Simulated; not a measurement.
The system is SiRu.

```xyz
2
Lattice="2.9161 0.0000 0.0000 0.0000 2.9161 0.0000 0.0000 0.0000 2.9161" Properties=species:S:1:pos:R:3 pbc="T T T"
Ru    0.0000    0.0000    0.0000
Si    1.4581    1.4581    1.4581
```

The cell comes from a database or a generator and needn't be the stable form of this composition.

Base run:

| Quantity | Value |
| --- | --- |
| Program | unnamed code |
| Functional | PBEsol |
| Potentials or basis | all-electron LAPW, scalar-relativistic |
| Cutoff | 250 eV (chosen from the basis error) |
| Basis error allowed | 0.001 eV/atom |
| k mesh | 9 × 9 × 9 |
| Occupations | fermi-dirac, width 0.05 eV |
| Spin | no spin polarisation |
| Hubbard terms | Ru d U = 2 eV |

Its results: band gap on the k mesh none (metal or under the smearing width); pressure -3.2 GPa.

Problem. The run is repeated on the same cell with these changes: hubbard terms from Ru d U = 2 eV to Ru d U = 8 eV. What comes out?

Solution. Band gap on the k mesh none (metal or under the smearing width); pressure -7.6 GPa.

Caveats: U is the effective U less J, on atomic orbitals that reach past the spheres; U without spin polarisation on a metal has little footing; the U is typed as a test and isn't derived for this compound.

Timing: of two timed runs behind this (inputs of 2 atoms), the shorter took 8.9 s of wall time and the longer 9.8 s, on one thread of Arm Neoverse V1. Launch command: `dft run input.yaml --threads 1 --pin off --max-ram 3072MiB --backend cpu --events-out ev --progress --plain --runs-dir out`. The hosts were shared, so the times are rough. The program was a development build.
